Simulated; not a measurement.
# Two inputs for H2SO4

This input was run with an electronic-structure code:

```yaml
crystal:
  lattice:
    - [4.51225, -2.386651, 0.0]
    - [4.51225, 2.386651, 0.0]
    - [-3.170984, 0.0, 7.582702]
  atoms:
    - { symbol: H, position: [0.607896, 0.483691, 0.604822] }
    - { symbol: H, position: [0.483691, 0.607896, 0.104822] }
    - { symbol: H, position: [0.280962, 0.163658, 0.917105] }
    - { symbol: H, position: [0.163658, 0.280962, 0.417105] }
    - { symbol: S, position: [0.898131, 0.085411, 0.74709] }
    - { symbol: S, position: [0.085411, 0.898131, 0.24709] }
    - { symbol: O, position: [0.729141, 0.3034, 0.888413] }
    - { symbol: O, position: [0.734743, 0.245654, 0.578188] }
    - { symbol: O, position: [0.245654, 0.734743, 0.078188] }
    - { symbol: O, position: [0.3034, 0.729141, 0.388413] }
    - { symbol: O, position: [0.248643, 0.042732, 0.797341] }
    - { symbol: O, position: [0.94309, 0.767005, 0.680432] }
    - { symbol: O, position: [0.767005, 0.94309, 0.180432] }
    - { symbol: O, position: [0.042732, 0.248643, 0.297341] }
kpoints:
  mp_grid: { grid: [1, 1, 1] }
scf:
  occupations: { method: fermi_dirac, width: 0.02 }
  max_iter: 50
hamiltonian:
  xc: pbe
  pseudopotentials: { kind: paw, frozen_core: stored }
output:
  forces: true
  stress: true
  populations: true
  efg:
    quadrupole_moments_barn: { H: 0.00285783, S: -0.0694, O: -0.02558 }
```

```sh
dft run input.yaml --threads 1 --pin off --max-ram 3072MiB --backend cpu --events-out ev --progress --plain --runs-dir out
```

It converged. Of its output the block on the nuclei alone is shown, without the SCF iterations, energies, forces and stress (one atom of each set):

```
--- PAW observables at the nuclei: V_zz in 10²¹ V/m², potentials from the cell's mean, atoms counted from 1 ---
  atom   1  H  V_zz =    +3.624907   η = 0.0976   by run symmetry: allowed   C_q = +0.2505 MHz
            electrostatic potential = -33.170398 V   contact ρ = none
  atom   3  H  V_zz =    +3.805203   η = 0.1295   by run symmetry: allowed   C_q = +0.2629 MHz
            electrostatic potential = -33.061396 V   contact ρ = none
  atom   5  S  V_zz =    -6.926448   η = 0.3961   by run symmetry: allowed   C_q = +11.6232 MHz
            electrostatic potential = -1620.774470 V   contact ρ = none
  atom   7  O  V_zz =   +12.364662   η = 0.0687   by run symmetry: allowed   C_q = -7.6478 MHz
            electrostatic potential = -616.390156 V   contact ρ = none
  atom   8  O  V_zz =   +15.209987   η = 0.8624   by run symmetry: allowed   C_q = -9.4077 MHz
            electrostatic potential = -615.022442 V   contact ρ = none
  atom  11  O  V_zz =   +15.650604   η = 0.9444   by run symmetry: allowed   C_q = -9.6802 MHz
            electrostatic potential = -614.992670 V   contact ρ = none
  atom  12  O  V_zz =   +11.931066   η = 0.0978   by run symmetry: allowed   C_q = -7.3796 MHz
            electrostatic potential = -616.511678 V   contact ρ = none
```

Question: Can these gradients be trusted, and how do they compare with a run on standard settings?

Answer: No. Against the standard input the change is `kpoints.mp_grid.grid`: [5, 5, 3] → [1, 1, 1]; `scf.max_iter`: not typed → 50. A site carries the number of its first atom; V_zz in 10²¹ V/m².

```tsv
site	V_zz standard	η standard	V_zz here	η here
H1	3.63	0.10	3.62	0.10
H3	3.79	0.13	3.81	0.13
S	-6.98	0.35	-6.93	0.40
O7	12.60	0.01	12.36	0.07
O8	15.94	0.82	15.21	0.86
O11	16.13	0.96	15.65	0.94
O12	12.88	0.14	11.93	0.10
```

The largest change of V_zz is on O12, from 12.88 to 11.93. In per cent, |V_zz| changes by 0 on H, -1 on S, -7 to -2 on O (all sites that start above 0.5). SCF iterations: 8 and 8. The changed input holds the Γ point alone as its k-mesh, so its numbers aren't properties of the crystal.

On the reference run: The largest force is 0.4 eV/Å, so the atoms aren't at the calculated equilibrium and relaxing them would move these values.

Of two timed runs behind this (inputs of 14 atoms), the shorter needed 1.7 s of wall time and the longer 20 s, on one thread of Intel Xeon Platinum 8259CL (Skylake/Cascade Lake). The hosts were shared, and the program was a development build.
